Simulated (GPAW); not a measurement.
# GaP (F-43m) in GPAW: a series of runs, part 2 of 2

GPAW 26.7.0.

**5. Equation of state, PBEsol+D4**

run.py

```python
from ase.calculators.mixing import SumCalculator
from ase.eos import EquationOfState
from ase.io import Trajectory, read
from ase.units import GPa
from dftd4.ase import DFTD4
from gpaw import GPAW, PW, setup_paths

setup_paths.insert(0, '.')

atoms = read('GaP.cif')

traj = Trajectory('eos.traj', 'w')
volumes, energies = [], []
for x in [0.94, 0.96, 0.98, 1.0, 1.02, 1.04, 1.06]:
    a = atoms.copy()
    a.set_cell(atoms.cell * x**(1 / 3), scale_atoms=True)
    calc = GPAW(mode=PW(600),
                xc='PBEsol',
                kpts={'size': (8, 8, 8), 'gamma': True},
                occupations={'name': 'fermi-dirac', 'width': 0.05},
                nbands=11,
                convergence={'density': 1e-05, 'energy': 1e-05},
                maxiter=150,
                txt=f'eos-{x:.2f}.txt')
    a.calc = SumCalculator([calc, DFTD4(method='pbesol')])
    energies.append(a.get_potential_energy())
    volumes.append(a.get_volume())
    p = -a.get_stress()[:3].mean() / GPa
    calc.write(f'eos-{x:.2f}.gpw')
    traj.write(a)
    print(f'{x:.2f} {volumes[-1]:10.4f} A^3 {energies[-1]:14.6f} eV {p:9.3f} GPa', flush=True)

v0, e0, B = EquationOfState(volumes, energies, eos='birchmurnaghan').fit()
print(f'V0 = {v0:.4f} A^3, E0 = {e0:.6f} eV, B0 = {B / GPa:.2f} GPa')
```

GaP.cif

```cif
data_GaP
_cell_length_a 3.85408551
_cell_length_b 3.85408551
_cell_length_c 3.85408551
_cell_angle_alpha 60.00000000
_cell_angle_beta 60.00000000
_cell_angle_gamma 60.00000000
_space_group_name_H-M_alt 'P1'
_space_group_name_Hall 'P 1'
_space_group_IT_number 1
loop_
_space_group_symop_operation_xyz
'x,y,z'
loop_
_atom_site_label
_atom_site_type_symbol
_atom_site_symmetry_multiplicity
_atom_site_Wyckoff_symbol
_atom_site_fract_x
_atom_site_fract_y
_atom_site_fract_z
_atom_site_occupancy
Ga1 Ga 1 a 0.0000000000 0.0000000000 0.0000000000 1
P1 P 1 a 0.7500000000 0.7500000000 0.7500000000 1
```

Potentials or basis: PAW data sets generated in the run's folder for this functional, pw.

The run is started by

```sh
gpaw-setup -f PBEsol Ga P
OMP_NUM_THREADS=1 python run.py
```

Standard output:

```text
__  _  _
 | _ |_)|_||  |
 |__||  | ||/\| - 26.7.0

Input parameters:
  mode=PW(ecut=600.0),
  convergence={'density': 1e-05, 'energy': 1e-05},
  kpts=MonkhorstPack(size=(8, 8, 8), gamma=True),
  maxiter=150,
  nbands=11,
  occupations=Occupations(name='fermi-dirac', width=0.05),
  xc=XC(name='PBEsol')

Diagonalizing LCAO Hamiltonian
Converting LCAO to pw mode

                       P

       Ga

Atoms  # Å, Bohr magnetons
|   | symbol |        x |        y |        z |    initial magnetic moments |
|---|--------|----------|----------|----------|-----------------------------|
| 0 |     Ga | 0.000000 | 0.000000 | 0.000000 | ( 0.0000,  0.0000,  0.0000) |
| 1 |      P | 5.663113 | 3.269600 | 2.311956 | ( 0.0000,  0.0000,  0.0000) |

Unit cell  # Å
| periodic |        x |        y |        z |  lengths |    angles |
|----------|----------|----------|----------|----------|-----------|
|      yes | 3.775409 | 0.000000 | 0.000000 | 3.775409 | 60.000000 |
[... 174 lines left out ...]

Converged in 9 steps
Energy contributions relative to reference atoms: (reference = -62131.327136)

Energy contributions:
  Kinetic:          32.459510
  Coulomb:         -28.216064
  Zero:              0.011616
  External:          0.000000
  Xc:              -14.007822
  Entropy:          -0.000000
  Spinorbit:         0.000000
  ----------------------------
  Free energy:      -9.752760
  Extrapolated:     -9.752760

dipole moment: (-14.793520, -8.541043, -6.039429)  # |e|*Ang

Fermi level: 6.222
Eigenvalues  # (at kpt = [0.000, 0.000, 0.000])
| band index |      eig [eV] | occ [0-2] |
|------------|---------------|-----------|
|          0 |        -7.436 |     2.000 |
|          1 |         5.539 |     2.000 |
|          2 |         5.539 |     2.000 |
|          3 |         5.539 |     2.000 |
|          4 |         7.874 |     0.000 |
|          5 |         9.388 |     0.000 |
|          6 |         9.388 |     0.000 |
|          7 |         9.388 |     0.000 |
|          8 |        14.477 |     0.000 |
|          9 |        15.287 |     0.000 |
|         10 |        15.287 |     0.000 |

Gap: 1.392 eV
Transition (v -> c):
  (s=0, k=0, n=3, [0.00, 0.00, 0.00]) -> (s=0, k=24, n=4, [0.50, 0.50, 0.00])
Direct/indirect transitions are different
Direct gap: 2.335 eV
Transition at: (s=0, k=0, n=3, [0.00, 0.00, 0.00])

Stress tensor  # eV/Ang^3
|         x |         y |         z |
|-----------|-----------|-----------|
| -0.051435 | -0.000000 |  0.000000 |
|  0.000000 | -0.051435 | -0.000000 |
|  0.000000 | -0.000000 | -0.051435 |

# Writing to eos-0.94.gpw (mode='')
```

eos-0.96.txt:

```text
SCF iterations
|iter     | |      energy | eigst |  dens |
|---------|-|-------------|-------|-------|
|iter:   1| |   -9.980290 | -0.25 |       |
|iter:   2| |   -9.947222 | -2.34 | -0.85 |
|iter:   3| |   -9.788429 | -1.91 | -0.88 |
|iter:   4| |   -9.787934 | -3.37 | -1.54 |
[... 38 lines left out ...]

Gap: 1.440 eV
Transition (v -> c):
  (s=0, k=0, n=3, [0.00, 0.00, 0.00]) -> (s=0, k=24, n=4, [0.50, 0.50, 0.00])
Direct/indirect transitions are different
Direct gap: 2.156 eV
Transition at: (s=0, k=0, n=3, [0.00, 0.00, 0.00])

Stress tensor  # eV/Ang^3
|         x |         y |         z |
|-----------|-----------|-----------|
| -0.035956 |  0.000000 |  0.000000 |
|  0.000000 | -0.035956 |  0.000000 |
|  0.000000 | -0.000000 | -0.035956 |

# Writing to eos-0.96.gpw (mode='')
```

What came out:

```yaml
Equilibrium_volume: 20.20 Å³/atom
Bulk_modulus: 92 GPa
Pressure_derivative_of_the_bulk_modulus: 4.6
```

Energy against volume, from the lowest point:
| volume (Å³/atom) | energy (meV/atom) |
| --- | --- |
| 19.026 | 21.83 |
| 19.431 | 9.00 |
| 19.836 | 1.93 |
| 20.240 | 0.00 |
| 20.645 | 2.69 |
| 21.050 | 9.48 |
| 21.455 | 19.94 |

Caveat: the data sets keep Ga 3d, Li 1s and Be 1s frozen, and some such compounds lay over 1.5 % in volume off other programs.

**6. The runs side by side**

| task | level | potentials or basis | spin | eigensolver | band path | band points | spin axis theta (degrees) | spin axis phi (degrees) | V0 of scaled cells (Å³/atom) | B0 (GPa) |
| --- | --- | --- | --- | --- | --- | --- | --- | --- | --- | --- |
| equation of state | revTPSS+D3 | GPAW PAW data sets (gpaw-data 1.2.1), pw | off | davidson | - | - | - | - | - | - |
| equation of state | vdW-DF-cx | GPAW PAW data sets (gpaw-data 1.2.1), pw | off | - | - | - | - | - | 20.91 | 85 |
| band structure | LDA | the program's PAW data sets (release 1.2.1) made for this functional, pw | SOC, no magnetisation | - | GXWKGLUWLK,UX | 100 | 90 | 0 | - | - |
| equation of state | PBEsol+D4 | PAW data sets generated in the run's folder for this functional, pw | off | - | - | - | - | - | 20.20 | 92 |

Alike in all rows: cell as given; k mesh 8 × 8 × 8; cutoff (eV) 600; smearing fermi-dirac 0.05 eV.

Caveats: the data sets keep Ga 3d, Li 1s and Be 1s frozen, and some such compounds lay over 1.5 % in volume off other programs; the PAW data sets were made with another functional, which shifts forces and pressure a little (some runs); spin-orbit coupling was added after a scalar SCF, so levels and gaps hold it while energy, forces, pressure and moments don't (some runs); this program's spin-orbit splittings come out too wide for heavy elements (some runs).

Total energies depend on the potentials used, so only differences within one code and one set of settings carry meaning.

**7. Against experiment**

Step 3. Measured bulk modulus of GaP: 87.5 GPa (“Phosphorous dimerization in GaP at high pressure”, 2017, arxiv:1709.06667). This calculation gives 85 GPa (-2.6 %). The fit is for a static lattice scaled at fixed shape and fixed fractional positions.

Step 4. Measured gap of GaP: 2.34 eV (indirect; 10 K; quoted in “Stacking defects in GaP nanowires: Electronic structure and optical properties”, 2018, arxiv:1810.01194). This calculation gives 1.43 eV (-0.91 eV). The value is that of LDA, without temperature or zero-point motion. Semilocal functionals fall short of measured gaps as a rule.

Step 5. Against the measured bulk modulus of GaP, 87.5 GPa (“Phosphorous dimerization in GaP at high pressure”, 2017, arxiv:1709.06667), the calculated 92 GPa is off by +4.9 %. The fit is for a static lattice scaled at fixed shape and fixed fractional positions.
